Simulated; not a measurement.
SbPbS2 under changes of volume

One of the cells (25.419 Å³/atom); the others are scaled copies at fixed shape and fractional positions:

```
Pb Sb S
1.0
     4.29344    0.00000    0.00000
     0.00000    1.98201    5.97415
     0.00000   -1.98201    5.97415
Pb Sb S
1 1 2
Direct
  0.50000 0.11827 0.11827
  0.00000 0.86761 0.86761
  0.00000 0.65492 0.65492
  0.50000 0.35921 0.35921
```

The cell comes from a database or a generator and needn't be the stable form of this composition.

```yaml
Program: an electronic-structure code
Functional: PBE
Potentials_or_basis: built-in PAW
Cutoff: "420 eV (not typed: the program's choice for these potentials)"
k_mesh: 6 × 7 × 7
Occupations: fermi-dirac, width 0.05 eV
Spin: no spin polarisation
```

```csv
volume (Å³/atom),energy over the lowest point (meV/atom),pressure (GPa),largest force (eV/Å)
23.894,18.03,4.0,0.475
24.402,?,?,?
24.911,1.84,1.2,0.161
25.419,0.00,0.0,0.033
25.927,1.75,-1.1,0.110
26.436,6.73,-2.0,0.232
26.944,14.59,-2.9,0.346
```

Question: What does the run at 24.402 Å³/atom give?

Answer: Energy over the lowest point 7.70 meV/atom; pressure 2.5 GPa; largest force 0.313 eV/Å.

Worked out: A Birch-Murnaghan fit of order 3 (a polynomial in V^(-2/3)) to the other rows has its minimum at 25.42 Å³/atom with B0 = V·E''(V) = 57 GPa and B' = 4.5 at fixed shape and positions, which overstates the stiffness. It gives 7.70 meV/atom at 24.402 Å³/atom, against the run's 7.70, and -dE/dV = 2.5 GPa, against 2.5.

Energies are extrapolated to zero smearing.

Timing: 7 timed runs behind this (PBE single point; inputs of 4 atoms) needed 7.7 to 14 s of wall time each (median 8.4 s), on 2 threads of Arm Neoverse V1. Launch command: `dft run input.yaml --threads 2 --pin off --max-ram 5120MiB --backend cpu --events-out ev --progress --plain --runs-dir out`. The hosts were shared, so the times are rough. The program was a development build.
